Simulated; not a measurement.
# Sensitivity of the gradients in CaZnSiH2O5 to the input

This input was run with an electronic-structure code:

```yaml
crystal:
  lattice:
    - [2.582977, -8.050358, 0.0]
    - [2.582977, 8.050358, 0.0]
    - [-1.257224, 0.0, 5.327641]
  atoms:
    - { symbol: Ca, position: [0.076487, 0.220054, 0.855581] }
    - { symbol: Ca, position: [0.220054, 0.076487, 0.355581] }
    - { symbol: Zn, position: [0.742181, 0.241489, 0.496836] }
    - { symbol: Zn, position: [0.241489, 0.742181, 0.996836] }
    - { symbol: Si, position: [0.621171, 0.345575, 0.976602] }
    - { symbol: Si, position: [0.345575, 0.621171, 0.476602] }
    - { symbol: H, position: [0.927709, 0.76195, 0.773178] }
    - { symbol: H, position: [0.76195, 0.927709, 0.273178] }
    - { symbol: H, position: [0.687784, 0.663882, 0.598552] }
    - { symbol: H, position: [0.663882, 0.687784, 0.098552] }
    - { symbol: O, position: [0.896117, 0.813173, 0.639424] }
    - { symbol: O, position: [0.813173, 0.896117, 0.139424] }
    - { symbol: O, position: [0.668283, 0.954897, 0.543133] }
    - { symbol: O, position: [0.954897, 0.668283, 0.043133] }
    - { symbol: O, position: [0.563742, 0.150511, 0.148625] }
    - { symbol: O, position: [0.150511, 0.563742, 0.648625] }
    - { symbol: O, position: [0.524818, 0.207502, 0.678034] }
    - { symbol: O, position: [0.207502, 0.524818, 0.178034] }
    - { symbol: O, position: [0.348533, 0.438942, 0.550036] }
    - { symbol: O, position: [0.438942, 0.348533, 0.050036] }
kpoints:
  mp_grid: { grid: [5, 5, 4] }
scf:
  occupations: { method: fermi_dirac, width: 0.02 }
  convergence: { dr2_threshold: 1.0e-06 }
hamiltonian:
  xc: pbe
  pseudopotentials: { kind: paw }
output:
  forces: true
  stress: true
  populations: true
  efg:
    quadrupole_moments_barn: { Ca: -0.0408, Zn: 0.122, H: 0.00285783, O: -0.02558 }
    contact_densities: true
basis:
  ecutwfc: "200 eV"
```

It converged. Of its output the block on the nuclei alone is shown, without the SCF iterations, energies, forces and stress (one atom of each set):

```
--- PAW observables at the nuclei: V_zz in 10²¹ V/m², potentials from the cell's mean, atoms counted from 1 ---
  atom   1  Ca V_zz =    -1.371094   η = 0.6798   by run symmetry: allowed   C_q = +1.3526 MHz
            electrostatic potential = -2210.585359 V   contact ρ = 41253.325676 e/Å³
  atom   3  Zn V_zz =    -3.533758   η = 0.2944   by run symmetry: allowed   C_q = -10.4244 MHz
            electrostatic potential = -3929.305865 V   contact ρ = 166603.933965 e/Å³
  atom   5  Si V_zz =    +1.372802   η = 0.9510   by run symmetry: allowed
            electrostatic potential = -1357.502845 V   contact ρ = 12802.783426 e/Å³
  atom   7  H  V_zz =    +2.474580   η = 0.1957   by run symmetry: allowed   C_q = +0.1710 MHz
            electrostatic potential = -37.359067 V   contact ρ = 2.676801 e/Å³
  atom   9  H  V_zz =    +1.985308   η = 0.1455   by run symmetry: allowed   C_q = +0.1372 MHz
            electrostatic potential = -37.379485 V   contact ρ = 2.539768 e/Å³
  atom  11  O  V_zz =    -8.594678   η = 0.8007   by run symmetry: allowed   C_q = +5.3160 MHz
            electrostatic potential = -612.296810 V   contact ρ = 2157.648280 e/Å³
  atom  13  O  V_zz =    +3.741099   η = 0.5436   by run symmetry: allowed   C_q = -2.3140 MHz
            electrostatic potential = -613.437109 V   contact ρ = 2159.455692 e/Å³
  atom  15  O  V_zz =    -5.439932   η = 0.4770   by run symmetry: allowed   C_q = +3.3647 MHz
            electrostatic potential = -612.965929 V   contact ρ = 2159.236848 e/Å³
  atom  17  O  V_zz =    +4.740865   η = 0.6820   by run symmetry: allowed   C_q = -2.9323 MHz
            electrostatic potential = -613.590543 V   contact ρ = 2159.123108 e/Å³
  atom  19  O  V_zz =    +3.680421   η = 0.5091   by run symmetry: allowed   C_q = -2.2764 MHz
            electrostatic potential = -613.956476 V   contact ρ = 2159.248521 e/Å³
```

(1) Can these gradients be trusted, and how do they compare with a run on standard settings?

Results:

(1) Not as converged values. Against the standard input the change is `scf.convergence.dr2_threshold`: not typed → 1e-06; `basis.ecutwfc`: not typed → 200 eV. A site carries the number of its first atom; V_zz in 10²¹ V/m².

```
site  atom  V_zz standard  η standard  V_zz here  η here
  Ca     1          -1.50        0.73      -1.37    0.68
  Zn     3          -3.57        0.37      -3.53    0.29
  Si     5           1.36        0.96       1.37    0.95
  H7     7           2.93        0.13       2.47    0.20
  H9     9           2.38        0.14       1.99    0.15
 O11    11         -11.76        0.83      -8.59    0.80
 O13    13           4.77        0.57       3.74    0.54
 O15    15          -7.12        0.47      -5.44    0.48
 O17    17           6.01        0.73       4.74    0.68
 O19    19           4.65        0.51       3.68    0.51
```

The largest change of V_zz is on O11, from -11.76 to -8.59. In per cent, |V_zz| changes by -8 on Ca, -1 on Zn, +1 on Si, -16 on H, -27 to -21 on O (all sites that start above 0.5). At these positions the changed run has forces up to 1.2 eV/Å, so its atoms aren't at their own equilibrium. Its pressure is 5 GPa, against 0 GPa in the reference run. SCF iterations: 8 and 9. New warnings: cutoff below recommended, force scf threshold loose, stress scf threshold loose. In the changed run the cutoff of 200 eV lies below the one recommended for these PAW files, so its values aren't converged ones.

On the reference run: The lattice is static: at room temperature water may turn and average the couplings of its hydrogen.

Time and hardware: of two timed runs behind this (inputs of 20 atoms), the shorter took 26 s of wall time and the longer 65 s, on one thread of Intel Xeon Platinum 8488C (Sapphire Rapids). Launch command: `dft run input.yaml --threads 1 --pin off --max-ram 2560MiB --backend cpu --events-out ev --progress --plain --runs-dir out`. The hosts were shared, so the times are rough. The program was a development build.
